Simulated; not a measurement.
**ZrN: a sweep of LAPW's plane-wave cutoff**

An exercise on one series of results from a longer session: the logs are not shown, and one member is left open.

Computed with an electronic-structure code (DFT, PBE, all-electron LAPW, scalar-relativistic, unless a step's input says otherwise).

### The starting structure

The structure is cubic, space group Fm-3m (No. 225). The conventional cell has a = 4.568 Å, b = 4.568 Å, c = 4.568 Å, α = 90.00°, β = 90.00°, γ = 90.00°. Around Zr (site symmetry m-3m) lie 6 N at 2.28 Å. Around N (site symmetry m-3m) lie 6 Zr at 2.28 Å.

Structure file:

```
CELL_PARAMETERS angstrom
0.00000 2.28423 2.28423
2.28423 0.00000 2.28423
2.28423 2.28423 0.00000
ATOMIC_POSITIONS crystal
Zr 0.00000 0.00000 0.00000
N 0.50000 0.50000 0.50000
```

The geometry is a database entry used as it stands. It may stem from high pressure or temperature, or be incomplete, so it serves as a test cell.

Atoms are numbered in the order of the input: Zr1, N2.

Set-up of the first run:

File input.yaml:

```yaml
crystal:
  lattice:
    - [0.0, 2.28423, 2.28423]
    - [2.28423, 0.0, 2.28423]
    - [2.28423, 2.28423, 0.0]
  atoms:
    - { symbol: Zr, position: [0.0, 0.0, 0.0] }
    - { symbol: "N", position: [0.5, 0.5, 0.5] }
kpoints:
  mp_grid: { grid: [9, 9, 9] }
scf:
  occupations: { method: fermi_dirac, width: 0.01 }
hamiltonian:
  xc: pbe
  pseudopotentials: { kind: all_electron, lapw: { basis_error: 0.00025 } }
output:
  forces: true
  stress: true
  eigenvalues: true
basis:
  ecutwfc: 180
```

Among the steps run: With plane-wave cutoff typed as 180 eV; With plane-wave cutoff typed as 220 eV; With plane-wave cutoff typed as 320 eV; With plane-wave cutoff typed as 400 eV.

One table of the session follows, with a row left open; its other results are not shown here.

It belongs to the step «The sweep in one table». 

| cutoff (eV) | pressure (GPa) |
| --- | --- |
| 180 | 4.53 |
| 220 | ? |
| 320 | 4.48 |
| 400 | 4.48 |

Estimate the missing values for cutoff (eV) = 220.

Worked estimate for «pressure (GPa)». A straight line through the neighbours (180, 4.53) and (320, 4.48) gives 4.53 + (4.48 − 4.53) × (220 − 180) / (320 − 180) = 4.52; a parabola fitted to 3 rows on both sides gives 4.51.

**Answer.** pressure (GPa): 4.49. In «pressure (GPa)» the line misses by +0.03 and the parabola by +0.02. Between these rows the values bend or scatter more than so simple an estimate can follow.

Energies are those extrapolated to zero smearing.

Time and hardware: 4 timed runs behind this (inputs of 2 atoms) needed 4.2 to 7.8 s of wall time each, on one thread (processor not recorded). The program was a development build.
